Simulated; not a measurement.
Clean, relaxed (101) surface of MoP, space group P-6m2 (No. 187) (top face towards +c; atoms held fixed, by place in the list: 1, 2, 3, 4):

```yaml
crystal:
  lattice:
    - [3.20623, 0.00000, 0.00000]
    - [-1.60312, 4.21724, 0.00000]
    - [0.00000, 0.00000, 23.61798]
  atoms:
    - { symbol: P, position: [0.43063, 0.86126, 0.35990] }
    - { symbol: Mo, position: [0.71675, 0.43351, 0.37464] }
    - { symbol: P, position: [0.14738, 0.29476, 0.44838] }
    - { symbol: Mo, position: [0.43351, 0.86701, 0.46313] }
    - { symbol: P, position: [0.86337, 0.72644, 0.53615] }
    - { symbol: Mo, position: [0.15026, 0.30062, 0.55132] }
    - { symbol: P, position: [0.57277, 0.14641, 0.63448] }
    - { symbol: Mo, position: [0.85951, 0.71903, 0.63288] }
```

The calculation used DFT PBEsol, scalar-relativistic, plane waves, PAW. Cutoff 420 eV; k points 10×7×1 on the computed 8-atom cell (Γ-centred); Gaussian smearing, width 0.10 eV; no spin polarisation. A dipole correction removes the field between periodic images along c.

CO is adsorbed on the top face, one adsorbate per 13.5 Å², and relaxed from 3 starting sites (fractions of a and b). The adsorption energy is E(slab + adsorbate) − E(slab) − E(free adsorbate, spin-polarised where open-shell). Heights count from the highest slab atom after relaxation. Δφ is the top face's. Δp counts per cell along +c. Bonded neighbours lie within 1.25 times the sum of covalent radii (1.35 for H) and, on that scale, within 12 % of the closest. With the adsorbate the cell is lengthened along c to keep the vacuum.

```
                          start ends at E_ads (eV) height (Å) shortest contact  Δφ (eV)  Δp (e·Å) whole?
        top (P) at (0.57, 0.15) (0.30, 0.60), 2 bonded neighbours (Mo)       -1.76        1.43       C–Mo 2.22 Å    +1.63    -0.118     yes
hollow (P-P-Mo) at (0.00, 0.00) (0.88, 0.77), 1 bonded neighbour (Mo)       -2.03        2.01       C–Mo 2.02 Å    +1.66    -0.122     yes
   bridge (P-P) at (0.07, 0.15) (0.88, 0.77), 1 bonded neighbour (Mo)       -2.03        2.01       C–Mo 2.02 Å    +1.66    -0.122     yes
```


Each end is the local minimum or symmetric point that its start leads to. The slab is only 6.6 Å thick, so the energies aren't converged with thickness.

Wall time of the runs, where recorded: PBEsol cell relaxation (2 atoms), 62 s on one thread; PBEsol relaxation (5 runs, 2 to 10 atoms), 42 s to 15 min each on 1 to 2 threads. They ran on Arm Neoverse V1 or Arm Neoverse V2 (where recorded). Launch command of the longest: `dft run input.yaml --threads 2 --pin off --max-ram 5120MiB --backend cpu --events-out ev --progress --plain --runs-dir out`. The times give a sense of scale, and aren't a controlled comparison. Some hosts were shared, and the program was a development build.
